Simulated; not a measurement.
The cell is COD entry 9008681, as deposited and not checked against the literature; nothing was relaxed.

Below is the log of a run of the program.

```
Na: projections on atomic orbitals take those of the free atom 1s2 2s2 2p6 3s1, of charge +0.00 (hamiltonian.pseudopotentials.projection_atoms)
I: projections on atomic orbitals take those of the free atom 1s2 2s2 2p6 3s2 3p6 3d10 4s2 4p6 4d10 5s2 5p5, of charge +0.00 (hamiltonian.pseudopotentials.projection_atoms)
LAPW: plane waves up to 5.910 Å⁻¹, error target 1.0e-3 eV per atom; small_component_spin mean_spin; Na in spheres of 1.520 Å, 9 of its electrons in bands, Dirac shells []; I in spheres of 1.716 Å, 25 of its electrons in bands, Dirac shells []
Engine: dft
Pseudopotentials: kind: all_electron
Pseudopotential: Na, LAPW, valence charge 9, Koelling and Harmon's equation, gaussian nucleus
Pseudopotential: I, LAPW, valence charge 25, Koelling and Harmon's equation, gaussian nucleus
Functional definition: PBE
  parameter kappa = 0.804
  parameter beta = 0.06672455060314922
  exchange = pbe_x(kappa = kappa, mu = beta*pi^2/3)
  correlation = pbe_c(beta = beta)
Crystal: 2 atoms, lattice volume = 67.798 Å³
Basis set: ecut = 133.06619620030312 eV, 259 PW (Γ), exchange–correlation at level 2
Bands: 21, of which v1, the nominal top of the filled ones, is band 17 counted from 1 (16 counted from 0)
Symmetry: 48 space group operations
Space group: Fm-3m (ITA 225), of the structure as read, at distance tolerance 4.1e-5 Å
k-points: 29 of 512
Non-local potential: Na, projectors of the file, none
Non-local potential: I, projectors of the file, none
Initial density: superposition of atomic densities (chi_scale 0.1, normalization cell, long waves kept (reshape's long-wave potential 0.00 eV rms))
Initial wavefunctions: plane waves of lowest kinetic energy (no species holds an atomic orbital)
Functional: x = pbe(κ = 0.804, μ = 0.2195149727645171), c = pbe(β = 0.06672455060314922)
iter 1 solved again at ethr=5.83e-4 eV; its pass at ethr=1.00e-1 eV (dr2=1.98e-1 eV) is discarded
SCF iter   1: F=—  HF=-198064.579835 eV  |F-HF|=—  |Δ(HF+E_count)|=         —  Δρ=1.07e-2  dr2=1.98e-1  ethr=5.83e-4  ⟨swp⟩=2.6  Hψ=3853  notcnv=0
preconditioner: auto → none  [insulator: Δε(μ)=3.866 eV  Ē_g=10.825 eV  σ=0.020 eV  W_gap=1.00  n_scr=14 (ndim 8)  ℏωp=12.8 eV  f_vac=0.066  D(μ)=0.00/eV (n_scr^D=0)  ε∞_Penn≈2.4]
iter 2 solved again at ethr=5.15e-5 eV; its pass at ethr=5.83e-4 eV (dr2=1.75e-2 eV) is discarded
SCF iter   2: F=—  HF=-198064.511821 eV  |F-HF|=—  |Δ(HF+E_count)|=   6.80e-2  Δρ=3.30e-3  dr2=1.75e-2  ethr=5.15e-5  ⟨swp⟩=2.0  Hψ=3135  notcnv=0
SCF iter   3: F=—  HF=-198064.514916 eV  |F-HF|=—  |Δ(HF+E_count)|=         —  Δρ=1.21e-3  dr2=2.28e-3  ethr=5.15e-5  ⟨swp⟩=3.0  Hψ=1905  notcnv=0
the basis was enlarged: its passes take 106.3 KiB over the memory plan, 1 of 1 planned eigensolver slots
SCF iter   4: F=—  HF=-198064.516089 eV  |F-HF|=—  |Δ(HF+E_count)|=   1.17e-3  Δρ=2.18e-4  dr2=4.76e-5  ethr=6.70e-6  ⟨swp⟩=2.9  Hψ=1896  notcnv=0
SCF iter   5: F=—  HF=-198064.516217 eV  |F-HF|=—  |Δ(HF+E_count)|=   1.28e-4  Δρ=4.07e-5  dr2=1.77e-6  ethr=1.40e-7  ⟨swp⟩=3.0  Hψ=1834  notcnv=0
SCF iter   6: F=-198064.516222 eV  HF=-198064.516222 eV  |F-HF|=3.86e-8  |Δ(HF+E_count)|=   5.15e-6  Δρ=3.11e-6  dr2=1.11e-8  ethr=5.19e-9  ⟨swp⟩=3.0  Hψ=1840  notcnv=0
SCF 1 converged in 6 iterations: F = -198064.516222 eV  dr2 = 1.11e-8
NSCF: frozen V_eff on 57 k-points
SCF converged after 6 iterations
Free energy (F): -198064.516222 eV
Harris-Foulkes:  -198064.516222 eV  (|F-HF|=3.86e-8)
Internal energy: -198064.516222 eV  (E = F + TS)
E sigma→0 (E₀):  -198064.516222 eV
Fermi energy:    5.747282 eV
--- Per-component energies (eV) ---
  E_band       = -1628.479259
  E_kinetic    = 209369.564968
  E_xc         = -5332.559032
  E_electrostatic = -402101.522159  (all electrons and nuclei)
  E_smearing   = -0.000000  (= −TS)
  E_closure    = 0.000000  (closes the sum)
  E_atoms      = -198059.148890  (free atoms, spherical and without spin; not in F)
  Σ components = -198064.516222   (vs F -198064.516222, Δ=0.00e0)
  Basis errors (estimates in eV, not in F): energy 3.9e-4 per atom: plane waves 3.5e-4 (1.9e-4 summed), levels above the bands 1.9e-147, relativity 1.6e-8, radial functions 3.7e-5, core shells 6.3e-13; eigenvalues (radial functions only) 4.5e-6; not estimated: angular momenta, meshes, grids; target (lapw.basis_error) 1.0e-3; muffin-tin radii Na 1.520 Å, I 1.716 Å
--- Forces (eV/Å), atoms counted from 1 ---
  atom   1  Na    -0.00000000    -0.00000000    -0.00000000
  atom   2  I      0.00000000    -0.00000000    -0.00000000
  max |Σ_I F_I| component: 7.55e-30 eV/Å
--- Stress (GPa, compression-positive) ---
        0.430842       0.000000       0.000000
        0.000000       0.430842      -0.000000
        0.000000      -0.000000       0.430842
  P = ⅓ Tr σ = 0.4308 GPa (4.308 kbar)
--- Band table (eV; the first three rows and the last of 29) ---
  k-point 0: bands = ["-169.3532", "-116.3450", "-116.3450", "-116.3450", "-46.6166", "-39.1441", "-39.1441", "-39.1404", "-39.1404", "-39.1404", "-18.5310", "-18.5310", "-18.5310", "-7.1101", "3.9085", "3.9085", "3.9085", "7.5525", "11.8694", "11.8694", "11.8694"]
  k-point 1: bands = ["-169.3532", "-116.3450", "-116.3450", "-116.3450", "-46.6166", "-39.1440", "-39.1440", "-39.1404", "-39.1404", "-39.1404", "-18.5318", "-18.5311", "-18.5311", "-7.0674", "3.4488", "3.8641", "3.8641", "8.0717", "11.4971", "12.0207", "12.0207"]
  k-point 2: bands = ["-169.3532", "-116.3450", "-116.3450", "-116.3450", "-46.6166", "-39.1440", "-39.1440", "-39.1404", "-39.1404", "-39.1404", "-18.5337", "-18.5312", "-18.5312", "-6.9602", "2.6197", "3.7619", "3.7619", "8.8394", "11.4257", "11.9029", "11.9029"]
  k-point 28: bands = ["-169.3532", "-116.3450", "-116.3450", "-116.3450", "-46.6165", "-39.1440", "-39.1440", "-39.1403", "-39.1403", "-39.1402", "-18.5338", "-18.5338", "-18.5328", "-6.7125", "2.5041", "2.5041", "2.9783", "9.7412", "11.4059", "11.4059", "11.8338"]
--- Löwdin populations: 2 sites ---
  site symbol       q [e]
     0     Na     10.3728
     1      I     53.5872
  spilling = 0.000625 (of n_electrons = 64.000000)
```

The cell and starting positions:

```
CELL_PARAMETERS angstrom
0.00000 3.23640 3.23640
3.23640 0.00000 3.23640
3.23640 3.23640 0.00000
ATOMIC_POSITIONS crystal
Na 0.00000 0.00000 0.00000
I 0.50000 0.50000 0.50000
```

Parts of the input that the log doesn't repeat:

```yaml
  band_path:
    path:
      - [0.0, 0.0, 0.0]
      - [0.5, 0.0, 0.5]
      - [0.625, 0.25, 0.625]
      - [0.375, 0.375, 0.75]
      - [0.0, 0.0, 0.0]
      - [0.5, 0.5, 0.5]
      - [0.5, 0.25, 0.75]
      - [0.5, 0.0, 0.5]
    npoints: 8
output:
  forces: true
  stress: true
  eigenvalues: true
  populations: true
  dos: { projected: true, de: 0.2, e_range: [-14, 8] }
```

Write the input that produced this log.


```yaml
crystal:
  lattice:
    - [0.0, 3.2364, 3.2364]
    - [3.2364, 0.0, 3.2364]
    - [3.2364, 3.2364, 0.0]
  atoms:
    - { symbol: Na, position: [0.0, 0.0, 0.0] }
    - { symbol: I, position: [0.5, 0.5, 0.5] }
kpoints:
  mp_grid: { grid: [8, 8, 8] }
  band_path:
    path:
      - [0.0, 0.0, 0.0]
      - [0.5, 0.0, 0.5]
      - [0.625, 0.25, 0.625]
      - [0.375, 0.375, 0.75]
      - [0.0, 0.0, 0.0]
      - [0.5, 0.5, 0.5]
      - [0.5, 0.25, 0.75]
      - [0.5, 0.0, 0.5]
    npoints: 8
scf:
  occupations: { method: fermi_dirac, width: 0.02 }
hamiltonian:
  xc: pbe
  pseudopotentials: { kind: all_electron, lapw: { basis_error: 0.001 } }
output:
  forces: true
  stress: true
  eigenvalues: true
  populations: true
  dos: { projected: true, de: 0.2, e_range: [-14, 8] }
```
This is the input that was run; digits and keys that the log doesn't show could differ in an equivalent one.

Time and hardware: the run behind this (2 atoms in its input) took 5.8 s of wall time on one thread (processor not recorded). The program was a development build.
